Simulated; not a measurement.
Wanted: the native input for a run.

| Quantity | Value |
| --- | --- |
| Task | single point |
| Functional | PBE |
| Potentials or basis | built-in PAW |
| Cutoff | 420 eV (not typed: the program's choice for these potentials) |
| k mesh | 8 × 8 × 8 |
| Occupations | fermi-dirac, width 0.05 eV |
| Spin | collinear spin, ferromagnetic start |
| Starting moments | [0.0, 0.8] μB |
| Fixed moment | 0.8 μB |

The system is ZnNi.

```
Zn Ni
1.0
     2.90830    0.00000    0.00000
     0.00000    2.90830    0.00000
     0.00000    0.00000    2.90830
Zn Ni
1 1
Direct
  0.50000 0.50000 0.50000
  0.00000 0.00000 0.00000
```

These files were run (other wordings do the same):

input.yaml

```yaml
crystal:
  lattice:
    - [2.9083, 0.0, 0.0]
    - [0.0, 2.9083, 0.0]
    - [0.0, 0.0, 2.9083]
  atoms:
    - { symbol: Zn, position: [0.5, 0.5, 0.5] }
    - { symbol: Ni, position: [0.0, 0.0, 0.0], spin: 0.8 }
hamiltonian:
  xc: pbe
  pseudopotentials: { kind: paw }
magnetization:
  spin_polarized: true
  initial_magnetization: 0.8
  spin_locking: { lock_magnetization: hard }
kpoints:
  mp_grid: { grid: [8, 8, 8] }
scf:
  occupations: { method: fermi_dirac, width: 0.05 }
  lower_state_search: "off"
output:
  forces: true
  stress: true
  eigenvalues: true
  write_density: true
  write_potential: true
  elf: true
  volumetric_format: npy
```

Potentials or basis: built-in PAW.

Command:

```console
$ dft run input.yaml --threads 2 --pin off --max-ram 5632MiB --backend cpu --events-out ev --progress --plain --runs-dir out
```

Results of the run:

```
Pressure        : 0.1 GPa
Net moment      : 0.80 μB per cell
Absolute moment : 0.80 μB per cell
Site moments    : Zn +0.04; Ni +0.68 μB
```

Caveat: the total moment is fixed, so each spin has its own Fermi level; the thresholds are loose for stress.

Wall time 1.9 s on 2 threads of Arm Neoverse V2, on a shared host, peak memory 0.3 GiB.
